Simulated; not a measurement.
## Na under changes of volume

One of the cells (37.168 Å³/atom); the others are scaled copies at fixed shape and fractional positions:

```
Na
1.0
     3.70038    0.00000    0.00000
    -1.85019    3.20463    0.00000
     0.00000    0.00000   12.53732
Na
4
Cartesian
  1.8502 1.0682 9.4030
  0.0000 0.0000 6.2687
  0.0000 2.1364 3.1343
  0.0000 0.0000 0.0000
```

This isn't the form of Na at room conditions, which is bcc.

- Program: an electronic-structure code
- Functional: r2SCAN
- Potentials or basis: all-electron LAPW, scalar-relativistic
- Cutoff: 67 eV (chosen from the basis error)
- Basis error allowed: 0.002 eV/atom
- k mesh: 8 × 8 × 3
- Occupations: fermi-dirac, width 0.05 eV
- Spin: no spin polarisation

```tsv
volume (Å³/atom)	energy over the lowest point (meV/atom)	pressure (GPa)
34.938	?	?
35.681	2.93	0.5
36.425	1.18	0.3
37.168	0.22	0.1
37.911	0.00	0.0
38.655	0.49	-0.2
39.398	1.61	-0.3
```

Question: What does the run at 34.938 Å³/atom give?

Answer: Energy over the lowest point 5.58 meV/atom; pressure 0.7 GPa.

Worked out: A Birch-Murnaghan fit of order 3 (a polynomial in V^(-2/3)) to the other rows has its minimum at 37.76 Å³/atom with B0 = V·E''(V) = 7.7 GPa (rough, since the energies scatter) at fixed shape and positions, which overstates the stiffness. It gives 5.53 meV/atom at 34.938 Å³/atom, against the run's 5.58, and -dE/dV = 0.7 GPa, against 0.7.

Energies are extrapolated to zero smearing.

Timing: 7 timed runs behind this (r2SCAN single point; inputs of 4 atoms) needed 1.5 to 1.6 s of wall time each (median 1.6 s), on 2 threads of Arm Neoverse V2. Launch command: `dft run input.yaml --threads 2 --pin off --max-ram 8192MiB --backend cpu --events-out ev --progress --plain --runs-dir out`. The hosts were shared, and the program was a development build.
